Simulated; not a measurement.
A run of the program is set up as follows.

input.yaml

```yaml
crystal:
  lattice:
    - [-2.0532418317, 2.0532418317, 5.0911642114]
    - [2.0532418317, -2.0532418317, 5.0911642114]
    - [2.0532418317, 2.0532418317, -5.0911642114]
  atoms:
    - { symbol: Pr, position: [0.0, 0.0, 0.0] }
    - { symbol: Rh, position: [0.25, 0.75, 0.5] }
    - { symbol: Rh, position: [0.75, 0.25, 0.5] }
    - { symbol: Si, position: [0.37338464, 0.37338464, 0.0] }
    - { symbol: Si, position: [0.62661536, 0.62661536, 0.0] }
hamiltonian:
  xc: pbe
  pseudopotentials: { kind: paw }
kpoints:
  mp_grid: { grid: [9, 9, 9] }
scf:
  occupations: { method: fermi_dirac, width: 0.05 }
output:
  forces: true
  stress: true
  eigenvalues: true
  write_density: true
  write_potential: true
  elf: true
  volumetric_format: npy
```

Potentials or basis: built-in PAW.

Run with:

```sh
$ dft run input.yaml --threads 2 --pin off --max-ram 5632MiB --backend cpu --events-out ev --progress --plain --runs-dir out
```

Problem. Predict the largest force.

Solution. 0.557 eV/Å.

Problem. What does it give for the pressure?

Solution. -2.1 GPa.

Forces on the atoms (eV/Å):
```
Pr   0.000  0.000  0.000
Rh   0.000  0.000  0.000
Rh   0.000  0.000  0.000
Si   0.000  0.000  0.557
Si   0.000  0.000 -0.557
```

Caveat: without U or exact exchange the f levels are misplaced, which can close gaps and shift moments and volumes. Spin polarisation is off, so any magnetic state and its effect on volume and gap are missing.

Run time: the PBE single point behind this (5 atoms in its input) took 4.7 s on 2 threads of Intel Xeon 6975P-C (Granite Rapids), with a peak memory of 0.55 GiB. The host was shared with other jobs. The program was a development build.
